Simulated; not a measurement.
## Te: the change of pressure with volume per atom

Results calculated with an electronic-structure code, not measured. Periodic Kohn-Sham DFT of a crystal at fixed atoms; pressure and stress are positive in compression; the energy is the free energy less that of spherical unpolarised free atoms; site moments are those in the method's own spheres, positive along +z.

Cell of the first row (space group C2/m, No. 12):
```
Te
1.0
      4.1477    -2.3228     0.0000
      4.1477     2.3228     0.0000
     -0.1278     0.0000     3.8766
Te
3
Direct
  0.67600 0.67600 0.67500
  0.32400 0.32400 0.32500
  0.00000 0.00000 0.00000
```

Settings of every row: method all-electron PAW; functional PBE; relativity scalar; k mesh 8x8x8; filling fermi-dirac; smearing width 0.05 eV; nucleus gaussian.

Atom start moment: 0 on all atoms.

Limits: no spin-orbit coupling on heavy atoms.

| row | volume per atom (Å³) | pressure (GPa) |
| --- | --- | --- |
| 1 | 24.898 | 15.939 |
| 2 | 25.428 | 13.54 |
| 3 | 25.958 | 11.374 |
| 4 | 26.223 | 10.369 |
| 5 | 26.488 | ? |
| 6 | 26.752 | 8.506 |
| 7 | 27.017 | 7.641 |
| 8 | 27.547 | 6.038 |
| 9 | 28.077 | 4.589 |

Question: what pressure should row 5 give?

Worked fit of pressure. Take u = (V_r/V)^(2/3) − 1 with V_r = 26.487 Å³ an atom, which is twice the finite (Eulerian) strain; such expansions in the strain, on which the Birch-Murnaghan equation of state is built, carry the rest volume and the bulk modulus. The shown rows have u = 0.04211, 0.02758, 0.01354, 0.0067, -0.00661, -0.01312, -0.02582, -0.03812. Least squares give pressure = 9.4153 + 139.784 × u + 351.98 × u² + 169 × u³ GPa; a parabola predicts inner rows, each left out in turn, worse (root mean square 0.003 against 0.0018 GPa). The rows lie off it by 0.001, -0.002, 0.001, 0.001, -0.001, -0.001, 0.000, 0.000. The withheld row has u = -3e-05, so the fit gives 9.4153 + 139.784 × (-3e-05) + 351.98 × (-3e-05)² + 169 × (-3e-05)³ = 9.411 GPa.

The calculation gave 9.414 GPa. The fit lies 0.003 GPa (0.026 % of the column's range) below it; its largest miss of a shown row is 0.002 GPa.

Timing: 9 timed runs behind this (inputs of 3 atoms) took 11 to 28 s of wall time each (median 16 s), on one thread of Arm Neoverse V1 or Intel Xeon Platinum 8488C (Sapphire Rapids). Launch command: `dft run input.yaml --threads 1 --pin off --max-ram 4096MiB --backend cpu --events-out ev --progress --plain --runs-dir out`. The hosts were shared, and the program was a development build.
